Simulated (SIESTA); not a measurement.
The system is CuCl.

```
Cu Cl
1.0
     3.91000    0.00000    0.00000
    -1.95500    3.38616    0.00000
     0.00000    0.00000    6.42000
Cu Cl
2 2
Direct
  0.66667 0.33333 0.50000
  0.33333 0.66667 0.00000
  0.66667 0.33333 0.88500
  0.33333 0.66667 0.38500
```

Base run:

* Program: SIESTA 5.4.2
* Functional: AM05
* Potentials or basis: PseudoDojo 0.4 standard (PBEsol files)
* Basis: DZP (energy shift 0.003 Ry; two zetas on semicore shells)
* Grid cutoff: 800 Ry
* Energy shift: 0.003 Ry
* k mesh: 8 × 8 × 4
* Occupations: fermi-dirac, width 0.05 eV
* Spin: no spin polarisation

Its results: band gap on the k mesh 0.88 eV, direct; pressure -4.2 GPa; largest force 0.064 eV/Å.

Q: After a change of settings the same cell gave: band gap on the k mesh 0.75 eV, direct; pressure -5.2 GPa; largest force 0.074 eV/Å. Which change was it?
A. functional from AM05 to vdW-DF-cx; potentials or basis from PseudoDojo 0.4 standard (PBEsol files) to PseudoDojo 0.4 standard (PBE files)
B. functional from AM05 to LDA; potentials or basis from PseudoDojo 0.4 standard (PBEsol files) to PseudoDojo 0.4 standard (LDA files)
C. functional from AM05 to PBEsol
D. functional from AM05 to BLYP; potentials or basis from PseudoDojo 0.4 standard (PBEsol files) to PseudoDojo 0.4 standard (PBE files)

A: C.

Caveats: short orbitals over semicore shells can move pressures by several GPa; the basis of atomic orbitals isn't converged, which shifts pressures, moduli and gaps; the potentials were made for another functional, which shifts forces and pressure (some runs).

Wall time of the runs with 4 atoms in the input: LDA band structure, 32 s; PBEsol band structure, 35 s; BLYP band structure, 62 s; AM05 band structure, 65 s; vdW-DF-cx band structure, 2.5 min. They ran on one thread of Intel Xeon 6975P-C (Granite Rapids) or Intel Xeon Platinum 8259CL (Skylake/Cascade Lake). Launch command of the longest: `siesta CuCl.fdf > CuCl.out 2>&1`. Each time covers all that its run computed. The hosts were shared with other jobs, which can slow a run.
